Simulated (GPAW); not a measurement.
Runs of GPAW 26.7.0 on Ru. It takes space group P6_3/mmc (No. 194, hexagonal). The conventional cell has a = 2.706 Å, b = 2.706 Å, c = 4.282 Å, α = 90.00°, β = 90.00°, γ = 120.00°. Ru (site symmetry -6m2) has 12 Ru at 2.65 to 2.71 Å as nearest neighbours. 

```tsv
task	level	potentials or basis	spin	cell	k mesh	cutoff (eV)	maxiter	band path	band points	data set	spin axis theta (degrees)	other keys	gap on the mesh (eV)	pressure (GPa)	relaxed volume (Å³/atom)
band structure	LDA	JTH PAW 2.0, LDA, pw	off	as given	8 × 8 × 5	600	150	GMKGALHA,LM,KH	80	Ru jth	-	-	-	-13.0	-
relaxation of cell and atoms	PBE+D3(BJ)	GPAW PAW data sets (gpaw-data 1.2.1), pw	off	relaxed	11 × 11 × 6	600	150	-	-	-	-	-	none	0.0	13.41
single point	PBE	GPAW PAW data sets (gpaw-data 1.2.1), pw	off	as given	8 × 8 × 5	900	100	-	-	-	-	several, not listed	none	3.4	-
relaxation of cell and atoms	BLYP+D4	PAW data sets generated in the run's folder for this functional, pw	off	relaxed	8 × 8 × 5	600	150	-	-	-	-	-	none	0.0	(a)
```

Alike in all rows: smearing fermi-dirac 0.05 eV.

Estimate the missing entries.

(a) 13.77.

Caveats: the real-space grid changes only in steps as the cell moves (some runs); pairwise dispersion overbinds metals, which lowers pressure and volume (some runs); the program truncates these outside data sets (some runs).

A k mesh can miss the band edges, and the runs leave out spin-orbit coupling on Ru.

A gap of «none» marks a metal or a gap under the smearing width.

Wall-clock times with 2 atoms in the input: PBE single point, 29 s; LDA band structure, 38 s; BLYP+D4 cell relaxation, 93 s; PBE+D3(BJ) cell relaxation, 1.8 min. They ran on one thread of Arm Neoverse N1 or Arm Neoverse V1. The times give a sense of scale, and aren't a controlled comparison. The hosts were shared, so the times are rough.
